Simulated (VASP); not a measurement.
TaN:

```
Ta N
1.0
     3.04800    0.00000    0.00000
    -1.52400    2.63965    0.00000
     0.00000    0.00000    4.91800
Ta N
2 2
Direct
  0.00000 0.00000 0.00000
  0.00000 0.00000 0.50000
  0.33333 0.66667 0.25000
  0.66667 0.33333 0.75000
```

Base run:

| Property | Result |
| --- | --- |
| Program | VASP 6.6.1 |
| Functional | LDA |
| Potentials or basis | VASP PAW LDA potentials, release 64 (Ta_pv, N) |
| Cutoff | 520 eV |
| k mesh | 7 × 7 × 4 |
| Occupations | gaussian, width 0.05 eV |
| Spin | collinear spin, ferromagnetic start |
| Starting moments | [0.5, 0.5, 0.0, 0.0] μB |
| Hubbard terms | Ta d U = 6 eV |

Its results: band gap on the k mesh none (metal or under the smearing width); pressure 65.8 GPa; net moment 0.00 μB per cell.

Problem. The run is repeated on the same cell with these changes: hubbard terms from Ta d U = 6 eV to Ta d U = 2 eV; further incar settings from ALGO = Fast; EDIFF = 1e-06 to ALGO = Normal; EDIFF = 1e-07. What comes out?

Solution. Band gap on the k mesh none (metal or under the smearing width); pressure 50.6 GPa; net moment 0.00 μB per cell.

Caveats: the pressure on the cell as given is tens of GPa.

Run times: of two timed runs behind this (LDA+U single point; inputs of 4 atoms), the shorter took 20 s of wall time and the longer 26 s, on one MPI rank of Intel Xeon Platinum 8488C (Sapphire Rapids). Launch command: `mpirun -np 1 vasp_std > vasp.out`. The hosts were shared, so the times are rough.
